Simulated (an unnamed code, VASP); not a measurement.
# Co3O4 in two plane-wave programs, part 2 of 2

Aim: how closely do two programs agree when they are given the same cell, functional and k mesh? The cell is taken from a series of runs on this material, whose earlier steps may have relaxed, scaled, displaced or heated it; both programs get it as it stands.

VASP 6.6.1 and the unnamed code.

So far: Starting point; the unnamed code: relaxation of cell and atoms, BLYP with D3(BJ).

In doubt: warnings of the run leave room for a lower electronic state (step 2), so energies may not be the lowest and differences between runs may mislead.

## Step 3: VASP: relaxation of cell and atoms, BLYP with D3(BJ)

Level of this step: BLYP with D3(BJ), spin-polarised from a ferromagnetic start; plane waves and PAW (Co, O) (VASP).

The same cell, functional (in two slightly different forms), mesh and smearing now go to VASP, with its own data sets.

Lines of VASP's logs that name or quote its potential files are left out.

INCAR reads:

```
SYSTEM = Co3O4
PREC = Accurate
ENCUT = 600
EDIFF = 1E-07
NELM = 200
ISMEAR = 0
SIGMA = 0.02
LREAL = .FALSE.
ALGO = Normal
GGA = B5
ALDAX = 1
AGGAX = 1
AGGAC = 1
ALDAC = 0
IVDW = 12
VDW_S6 = 1
VDW_S8 = 2.6996
VDW_A1 = 0.4298
VDW_A2 = 4.2359
NBANDS = 76
ISPIN = 2
MAGMOM = 2.18 2.18 0.1 0.1 0.1 0.1 0.08 0.08 0.08 0.08 0.08 0.08 0.08 0.08
LASPH = .TRUE.
LMAXMIX = 4
LORBIT = 11
LWAVE = .FALSE.
LCHARG = .FALSE.
ISIF = 3
IBRION = 2
NSW = 80
EDIFFG = -0.005
GGA_COMPAT = .FALSE.
NELMIN = 4
KPAR = 4
```

POSCAR reads:

```
Co3O4
1.0
    0.0000000000      4.0418500000      4.0418500000
    4.0418500000      0.0000000000      4.0418500000
    4.0418500000      4.0418500000      0.0000000000
Co O
6 8
Direct
    0.7500000000      0.7500000000      0.7500000000
    0.5000000000      0.5000000000      0.5000000000
    0.1250000000      0.1250000000      0.1250000000
    0.6250000000      0.1250000000      0.1250000000
    0.1250000000      0.1250000000      0.6250000000
    0.1250000000      0.6250000000      0.1250000000
    0.8881999579      0.8881999579      0.8881999579
    0.9145998738      0.3618000421      0.3618000421
    0.8881999579      0.8881999579      0.3354001262
    0.3618000421      0.9145998738      0.3618000421
    0.3354001262      0.8881999579      0.8881999579
    0.3618000421      0.3618000421      0.3618000421
    0.8881999579      0.3354001262      0.8881999579
    0.3618000421      0.3618000421      0.9145998738
```

KPOINTS reads:

```
Automatic mesh
0
Gamma
6 6 6
0 0 0
```

The projector-augmented-wave data sets are Co and O (PBE family, release 64).

Command:

```console
$ mpirun -np 4 vasp_std
```

Numbers of over 12 decimals in the logs are rounded to 6 here.

Log:

```text
[banner, memory and clock lines left out]
running    4 mpi-ranks, on    1 nodes
 distrk:  each k-point on    1 cores,    4 groups
 distr:  one band on    1 cores,    1 groups

 POSCAR found type information on POSCAR CoO
 POSCAR found :  2 types and      14 ions
|                                                                             |
|               ----> ADVICE to this user running VASP <----                  |
|                                                                             |
|     You enforced a specific xc type in the INCAR file but a different       |
|     [... a line on the potential file left out ...]
|     I HOPE YOU KNOW WHAT YOU ARE DOING!                                     |
|                                                                             |

 LDA part: xc-table for (Slater(with rela. corr.)+VWN5), standard interpolation
 POSCAR, INCAR and KPOINTS ok, starting setup
 FFT: planning ... GRIDC
 FFT: planning ... GRID_SOFT
 FFT: planning ... GRID
 WAVECAR not read
 entering main loop
       N       E                     dE             d eps       ncg     rms          rms(c)
DAV:   1     0.130635032127E+04    0.13064E+04   -0.48746E+04  4864   0.185E+03
DAV:   2     0.128251186390E+03   -0.11781E+04   -0.10571E+04  4912   0.473E+02
DAV:   3    -0.983177846766E+02   -0.22657E+03   -0.20684E+03  5112   0.216E+02
DAV:   4    -0.113699785540E+03   -0.15382E+02   -0.14986E+02  5704   0.581E+01
DAV:   5    -0.114039072502E+03   -0.33929E+00   -0.33809E+00  5656   0.884E+00    0.497E+01
DAV:   6    -0.107916980288E+03    0.61221E+01   -0.13077E+02  6908   0.118E+02    0.639E+01
DAV:   7    -0.962137992217E+02    0.11703E+02   -0.69954E+01  6272   0.139E+02    0.512E+01
DAV:   8    -0.932734882131E+02    0.29403E+01   -0.51495E+01  6712   0.512E+01    0.301E+01
DAV:   9    -0.891811002346E+02    0.40924E+01   -0.52407E+00  6804   0.311E+01    0.107E+01
DAV:  10    -0.901606496519E+02   -0.97955E+00   -0.10677E+00  6088   0.102E+01    0.992E+00
DAV:  11    -0.906970281913E+02   -0.53638E+00   -0.15243E-01  7032   0.518E+00    0.543E+00
DAV:  12    -0.907974508443E+02   -0.10042E+00   -0.94544E-02  7224   0.436E+00    0.299E+00
DAV:  13    -0.907772681938E+02    0.20183E-01   -0.50071E-02  6812   0.301E+00    0.125E+00
DAV:  14    -0.907811000179E+02   -0.38318E-02   -0.19061E-02  7168   0.164E+00    0.468E-01
DAV:  15    -0.907836589883E+02   -0.25590E-02   -0.94435E-03  5676   0.746E-01    0.221E-01
DAV:  16    -0.907836993512E+02   -0.40363E-04   -0.40607E-04  6624   0.209E-01    0.911E-02
DAV:  17    -0.907836871914E+02    0.12160E-04   -0.97601E-05  6000   0.984E-02    0.424E-02
DAV:  18    -0.907836903750E+02   -0.31837E-05   -0.28786E-05  6288   0.436E-02    0.302E-02
DAV:  19    -0.907836923427E+02   -0.19676E-05   -0.60022E-06  6176   0.392E-02    0.105E-02
DAV:  20    -0.907836929565E+02   -0.61384E-06   -0.18223E-06  5952   0.112E-02    0.529E-03
DAV:  21    -0.907836930538E+02   -0.97240E-07   -0.26940E-07  4676   0.580E-03
   1 F= -.97023893E+02 E0= -.97023893E+02  d E =-.970239E+02  mag=     6.0000
[...]
2 F= -.97030636E+02 E0= -.97030636E+02  d E =-.674321E-02  mag=     6.0000
[...]
3 F= -.97050499E+02 E0= -.97050499E+02  d E =-.266063E-01  mag=     6.0000
[...]
4 F= -.97050494E+02 E0= -.97050494E+02  d E =-.266008E-01  mag=     6.0000
 curvature:  -0.26 expect dE=-0.841E-03 dE for cont linesearch -0.611E-05
 ZBRENT: accuracy reached
 trial: gam= 0.01647 g(F)=  0.191E-02 g(S)=  0.127E-02 ort = 0.153E-02 (trialstep = 0.904E+00)
 search vector abs. value=  0.326E-02
 bond charge predicted
       N       E                     dE             d eps       ncg     rms          rms(c)
DAV:   1    -0.908732143068E+02    0.11980E-01   -0.60183E-01  4872   0.370E+00    0.628E-01
DAV:   2    -0.908693967434E+02    0.38176E-02   -0.33045E-02  6500   0.153E+00    0.379E-01
DAV:   3    -0.908709608366E+02   -0.15641E-02   -0.85800E-03  6616   0.184E+00    0.645E-01
DAV:   4    -0.908682661678E+02    0.26947E-02   -0.26434E-03  6712   0.126E+00    0.223E-01
DAV:   5    -0.908680753840E+02    0.19078E-03   -0.36220E-04  6760   0.293E-01    0.143E-01
DAV:   6    -0.908680336068E+02    0.41777E-04   -0.17449E-04  5784   0.734E-02    0.450E-02
DAV:   7    -0.908680273803E+02    0.62265E-05   -0.27219E-05  6528   0.842E-02    0.160E-02
DAV:   8    -0.908680265735E+02    0.80685E-06   -0.67517E-06  6392   0.288E-02    0.487E-03
DAV:   9    -0.908680262033E+02    0.37020E-06   -0.59682E-07  5328   0.585E-03    0.247E-03
DAV:  10    -0.908680261487E+02    0.54599E-07   -0.20427E-07  3176   0.395E-03
   5 F= -.97051893E+02 E0= -.97051893E+02  d E =-.139923E-02  mag=     6.0000
 trial-energy change:   -0.001399  1 .order   -0.001419   -0.002903    0.000066
 step:   0.8835(harm=  0.8843)  dis= 0.00188  next Energy=   -97.051894 (dE=-0.140E-02)
 reached required accuracy - stopping structural energy minimisation
```

From OUTCAR (step 3):

```text
ion  position               nearest neighbor table
   1  0.750  0.750  0.750-   7 1.93   9 1.93  11 1.93  13 1.93
   2  0.500  0.500  0.500-  12 1.93  10 1.93   8 1.93  14 1.93
   3  0.125  0.125  0.125-   8 1.92  10 1.92  11 1.92  13 1.92   9 1.92  14 1.92   4 2.86   5 2.86
                             6 2.86   5 2.86   6 2.86   4 2.86
   4  0.625  0.125  0.125-   9 1.92  10 1.92  13 1.92  14 1.92   7 1.92  12 1.92   3 2.86   5 2.86
                             6 2.86   3 2.86   5 2.86   6 2.86
   5  0.125  0.125  0.625-   8 1.92  10 1.92  11 1.92  13 1.92  12 1.92   7 1.92   3 2.86   3 2.86
                             4 2.86   6 2.86   6 2.86   4 2.86
   6  0.125  0.625  0.125-   8 1.92   9 1.92  11 1.92  14 1.92  12 1.92   7 1.92   3 2.86   5 2.86
                             3 2.86   4 2.86   5 2.86   4 2.86
   7  0.888  0.888  0.888-   4 1.92   5 1.92   6 1.92   1 1.93
   8  0.915  0.362  0.362-   5 1.92   6 1.92   3 1.92   2 1.93
   9  0.888  0.888  0.335-   4 1.92   6 1.92   3 1.92   1 1.93
  10  0.362  0.915  0.362-   4 1.92   5 1.92   3 1.92   2 1.93
  11  0.335  0.888  0.888-   5 1.92   6 1.92   3 1.92   1 1.93
  12  0.362  0.362  0.362-   4 1.92   5 1.92   6 1.92   2 1.93
  13  0.888  0.335  0.888-   4 1.92   5 1.92   3 1.92   1 1.93
  14  0.362  0.362  0.915-   4 1.92   6 1.92   3 1.92   2 1.93

  LATTYP: Found a face centered cubic cell.
 ALAT       =     8.0837000000

 Subroutine GETGRP returns: Found 48 space group operations
 (whereof 24 operations were pure point group operations)

The static configuration has the point symmetry T_d .
 The point group associated with its full space group is O_h .

 Found     16 irreducible k-points:

   k-points           NKPTS =     16   k-points in BZ     NKDIM =     16   number of bands    NBANDS=     76

   dimension x,y,z NGX =    48 NGY =   48 NGZ =   48
   dimension x,y,z NGXF=    96 NGYF=   96 NGZF=   96

   ENCUT  =  600.0 eV  44.10 Ry    6.64 a.u.  11.42 11.42 11.42*2*pi/ulx,y,z

   NELECT =     102.0000    total number of electrons

 k-points in reciprocal lattice and weights: Automatic mesh
   0.00000000  0.00000000  0.00000000       0.005
   0.16666667  0.00000000  0.00000000       0.037
   0.33333333  0.00000000  0.00000000       0.037
   0.50000000  0.00000000  0.00000000       0.019
   0.16666667  0.16666667  0.00000000       0.028
   0.33333333  0.16666667  0.00000000       0.111
   0.50000000  0.16666667  0.00000000       0.111
  -0.33333333  0.16666667  0.00000000       0.111
  -0.16666667  0.16666667  0.00000000       0.056
[...]
-0.33333333  0.33333333  0.16666667       0.111
  -0.33333333  0.50000000  0.16666667       0.056

 Edisp (eV)   -6.16530

 average (electrostatic) potential at core
       1 -81.8152       2 -81.8152       3 -81.7905       4 -81.7905       5 -81.7905
       6 -81.7905       7 -69.2293       8 -69.2293       9 -69.2293      10 -69.2293
      11 -69.2293      12 -69.2293      13 -69.2293      14 -69.2293

 E-fermi :   7.1394

 spin component 1
 k-point     1 :       0.0000    0.0000    0.0000
  band No.  band energies     occupation
    ...
     50       6.3750      1.00000
     51       6.3750      1.00000
     52       6.4367      1.00000
     53       6.4368      1.00000
     54       6.4369      1.00000
     55       8.7370      0.00000
     56       8.7371      0.00000
     57       8.7376      0.00000
     58       8.8179      0.00000
     59       8.8184      0.00000
    ...

 k-point     2 :       0.1667    0.0000    0.0000
  band No.  band energies     occupation
    ...
     50       6.3484      1.00000
     51       6.3826      1.00000
     52       6.5022      1.00000
     53       6.5023      1.00000
     54       6.6044      1.00000
     55       8.6296      0.00000
     56       8.6866      0.00000
     57       8.6869      0.00000
     58       8.7470      0.00000
     59       8.7475      0.00000
    ...

 k-point     3 :       0.3333    0.0000    0.0000
  band No.  band energies     occupation
    ...
     50       6.3949      1.00000
     51       6.4461      1.00000
     52       6.5755      1.00000
     53       6.5757      1.00000
     54       6.7065      1.00000
     55       8.4049      0.00000
     56       8.5644      0.00000
     57       8.5644      0.00000
     58       8.5857      0.00000
     59       8.5864      0.00000
    ...

 k-point     4 :       0.5000    0.0000    0.0000
  band No.  band energies     occupation
    ...
     50       6.4756      1.00000
     51       6.4760      1.00000
     52       6.5860      1.00000
     53       6.5863      1.00000
     54       6.7316      1.00000
     55       8.2838      0.00000
     56       8.4964      0.00000
     57       8.4964      0.00000
     58       8.4975      0.00000
     59       8.4982      0.00000
    ...

 k-point     5 :       0.1667    0.1667    0.0000
  band No.  band energies     occupation
    ...
     50       6.3491      1.00000
     51       6.3735      1.00000
     52       6.4400      1.00000
     53       6.6384      1.00000
     54       6.6384      1.00000
     55       8.4791      0.00000
     56       8.6761      0.00000
     57       8.6761      0.00000
     58       8.7472      0.00000
     59       8.7472      0.00000
    ...

 k-point     6 :       0.3333    0.1667    0.0000
  band No.  band energies     occupation
    ...
     50       6.4090      1.00000
     51       6.4252      1.00000
     52       6.5079      1.00000
     53       6.7218      1.00000
     54       6.7443      1.00000
     55       8.2700      0.00000
     56       8.5114      0.00000
     57       8.5343      0.00000
     58       8.6430      0.00000
     59       8.6798      0.00000
    ...

 Edisp (eV)   -6.18387

  Total       0.05335     0.05335     0.05335     0.00000     0.00000     0.00000
  in kB       0.64133     0.64133     0.64133     0.00000     0.00000     0.00000
  external pressure =        0.64 kB  Pullay stress =        0.00 kB

  energy-cutoff  :      600.00
  volume of cell :      133.27
      direct lattice vectors                 reciprocal lattice vectors
     0.000000000  4.054169727  4.054169727    -0.123329814  0.123329814  0.123329814
     4.054169727  0.000000000  4.054169727     0.123329814 -0.123329814  0.123329814
     4.054169727  4.054169727 -0.000000000     0.123329814  0.123329814 -0.123329814

 POSITION                                       TOTAL-FORCE (eV/Angst)
 -----------------------------------------------------------------------------------
      6.08125      6.08125      6.08125         0.000000      0.000000      0.000000
      4.05417      4.05417      4.05417         0.000000      0.000000      0.000000
      1.01354      1.01354      1.01354         0.000000      0.000000      0.000000
      1.01354      3.04063      3.04063         0.000000      0.000000      0.000000
      3.04063      3.04063      1.01354         0.000000      0.000000      0.000000
      3.04063      1.01354      3.04063         0.000000      0.000000      0.000000
      7.19469      7.19469      7.19469        -0.001965     -0.001965     -0.001965
      2.94074      5.16760      5.16760         0.001965     -0.001965     -0.001965
      4.96782      4.96782      7.19469         0.001965      0.001965     -0.001965
      5.16760      2.94074      5.16760        -0.001965      0.001965     -0.001965
      7.19469      4.96782      4.96782        -0.001965      0.001965      0.001965
      2.94074      2.94074      2.94074         0.001965      0.001965      0.001965
      4.96782      7.19469      4.96782         0.001965     -0.001965      0.001965
      5.16760      5.16760      2.94074        -0.001965     -0.001965      0.001965
 -----------------------------------------------------------------------------------
    total drift:                                0.000000      0.000000      0.000000

  FREE ENERGIE OF THE ION-ELECTRON SYSTEM (eV)
  ---------------------------------------------------
  free  energy   TOTEN  =       -97.0518927830 eV

  energy  without entropy=      -97.0518927830  energy(sigma->0) =      -97.05189278

 reached required accuracy - stopping structural energy minimisation

 total charge
# of ion       s       p       d       tot
------------------------------------------
    1        0.357   0.446   7.188   7.991
    2        0.357   0.446   7.188   7.991
    3        0.396   0.595   7.300   8.292
    4        0.396   0.595   7.300   8.292
    5        0.396   0.595   7.300   8.292
    6        0.396   0.595   7.300   8.292
    7        1.550   3.461   0.000   5.010
    8        1.550   3.461   0.000   5.010
    9        1.550   3.461   0.000   5.010
   10        1.550   3.461   0.000   5.010
   11        1.550   3.461   0.000   5.010
   12        1.550   3.461   0.000   5.010
   13        1.550   3.461   0.000   5.010
   14        1.550   3.461   0.000   5.010
--------------------------------------------------
tot         14.698  30.958  43.577  89.233

 magnetization (x)
# of ion       s       p       d       tot
------------------------------------------
    1        0.007   0.059   2.276   2.342
    2        0.007   0.059   2.276   2.342
    3        0.005   0.009   0.103   0.117
    4        0.005   0.009   0.103   0.117
    5        0.005   0.009   0.103   0.117
    6        0.005   0.009   0.103   0.117
    7        0.007   0.068   0.000   0.075
    8        0.007   0.068   0.000   0.075
    9        0.007   0.068   0.000   0.075
   10        0.007   0.068   0.000   0.075
   11        0.007   0.068   0.000   0.075
   12        0.007   0.068   0.000   0.075
   13        0.007   0.068   0.000   0.075
   14        0.007   0.068   0.000   0.075
--------------------------------------------------
tot          0.086   0.697   4.966   5.749

[... 6 further parts left out ...]
```

The magnetic state follows from one typed start and may not be the lowest. The run keeps the 48 symmetry operations of its start, so it cannot find a distortion of lower symmetry.

## Step 4: Differences

Known differences besides the potentials themselves: VASP starts from the moments at which the unnamed code ended; the data sets hold 150 valence electrons in the unnamed code (on its default PAW (the set named soft_2) files) and 102 in VASP; the cutoff is 420 eV in the unnamed code and 600 eV in VASP; the unnamed code makes its cores anew for this functional, VASP keeps those of its PBE data sets; VASP's log shows a relativistic correction to its local exchange, the unnamed code's none; site moments are counted in spheres of each program's own size. Total energies have different zeros and are not compared.

The two programs side by side:

```csv
quantity,unnamed code,VASP,difference
volume (Å³),133.15,133.27,-0.09 %
"edge a after relaxation, in the typed setting (Å)",5.732,5.734,-0.03 %
total moment (μB),6.00,6.00,0.00
moment on Co1 (μB),2.18,2.34,-0.16
moment on Co2 (μB),2.18,2.34,-0.16
moment on Co3 (μB),0.10,0.12,-0.02
moment on Co4 (μB),0.10,0.12,-0.02
moment on Co5 (μB),0.10,0.12,-0.02
moment on Co6 (μB),0.10,0.12,-0.02
moment on O7 (μB),0.08,0.07,0.00
moment on O8 (μB),0.08,0.07,0.00
```

## Step 5: Outcome

```json
{
 "difference in volume (relaxation of cell and atoms, BLYP with D3(BJ))": "-0.092 %"
}
```

**Reading.** The difference in volume is -0.092 % (relaxation of cell and atoms, BLYP with D3(BJ)), within the 1.2 % picked in this series as the mark of a large difference, as far as the stopping tolerances let one tell. The data sets hold unlike numbers of valence electrons (150 in the unnamed code and 102 in VASP), so part of the differences may come from the potentials. 1 further pair of this series is not shown here. Such differences can come from data sets, numerical settings and the points named under the comparisons, not from the functional's error against experiment.

[Lines on the potential files, build, host, timing and source positions are cut from VASP's logs without a mark.]

[Logs are printed without paths, hosts, clocks, repeated set-up lines and the standing remarks that a program may print on its own settings, such as how far it seeks lower states.]

[Hosts, paths, dates, database ids (printed as entryN), source tags and the programs' standing remarks are cut or masked in the printed files.]

[VASP runs that did not converge can be left out without a line of their own.]
